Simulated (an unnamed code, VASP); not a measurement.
This is a calculation of EuO for VASP 6.6.1.

File INCAR:

```
SYSTEM = EuO
PREC = Accurate
ENCUT = 520
EDIFF = 1E-7
ISMEAR = -1
SIGMA = 0.05
LREAL = .FALSE.
LASPH = .TRUE.
NELM = 120
ALGO = Normal
ISIF = 2
LWAVE = .FALSE.
LCHARG = .FALSE.
ISPIN = 2
MAGMOM = 8.5 0
LORBIT = 11
LMAXMIX = 6
GGA = PE
```

File KPOINTS:

```
Automatic mesh
0
G
  9 9 9
  0 0 0
```

Contents of POSCAR:

```
EuO
1.0
    0.0000000000      2.5719500000      2.5719500000
    2.5719500000      0.0000000000      2.5719500000
    2.5719500000      2.5719500000      0.0000000000
Eu O
1 1
Direct
    0.0000000000      0.0000000000      0.0000000000
    0.5000000000      0.5000000000      0.5000000000
```

Potentials or basis: VASP PAW PBE potentials, release 64 (Eu, O).

Command:

```sh
$ cat potpaw_PBE.64/Eu/POTCAR potpaw_PBE.64/O/POTCAR > POTCAR
$ mpirun -np 1 vasp_std > vasp.out
```

Problem. Translate it to the unnamed code. Potentials there: unnamed-code PAW.

Solution. As run (the cutoff follows the program's own potentials):

Contents of input.yaml:

```yaml
crystal:
  lattice:
    - [0.0, 2.57195, 2.57195]
    - [2.57195, 0.0, 2.57195]
    - [2.57195, 2.57195, 0.0]
  atoms:
    - { symbol: Eu, position: [0.0, 0.0, 0.0], spin: 7.0 }
    - { symbol: O, position: [0.5, 0.5, 0.5] }
hamiltonian:
  xc: pbe
  pseudopotentials: { kind: paw }
magnetization:
  spin_polarized: true
kpoints:
  mp_grid: { grid: [9, 9, 9] }
scf:
  occupations: { method: fermi_dirac, width: 0.05 }
output:
  forces: true
  stress: true
  eigenvalues: true
```

Potentials or basis: unnamed-code PAW.

Run with:

```bash
$ dft run input.yaml --threads 1 --pin off --max-ram 3584MiB --backend cpu --events-out ev --progress --plain --runs-dir out
```

Both were run:

|  | VASP | unnamed code | unnamed code less VASP |
| --- | --- | --- | --- |
| gap on the k mesh at the Fermi level (eV) | none | none | - |
| pressure (GPa) | -4.5 | -4.1 | +0.33 |
| net moment per atom (μB) | 3.49 | 3.49 | +0.002 |
| size of the moment on the site where the two differ most (μB) | 6.59 | 6.62 | +0.030 |

Site moments also hang on the region over which each program counts them. A gap of «none» marks a metal or a gap that the smearing closes. With one functional, cell and mesh, what is left measures potentials, basis and numerics.

Caveats: spin-orbit coupling is left out, which moves the levels of the heavy elements; a cell with one magnetic atom can't hold antiferromagnetic order, which such compounds often take; without U or exact exchange the f levels are misplaced, which can close gaps and shift moments and volumes; the pressure holds a Pulay correction of +0.4 GPa for the finite cutoff (unnamed code). With open d or f shells a metallic result of PBE can be an artefact of self-interaction; +U or a hybrid may open a gap. The state reached can hang on the start; a lower one may exist.

How long it took:

- unnamed code: 4.1 s of wall time on 1 thread of an Intel Xeon at 2.3 GHz, started by `dft run input.yaml --threads 1 --pin off --max-ram 3584MiB --backend cpu --events-out ev --progress --plain --runs-dir out`.

Each time is that of a single run on a shared host, so it is rough. A run may also have computed things that aren't shown. The unnamed code was a development build.
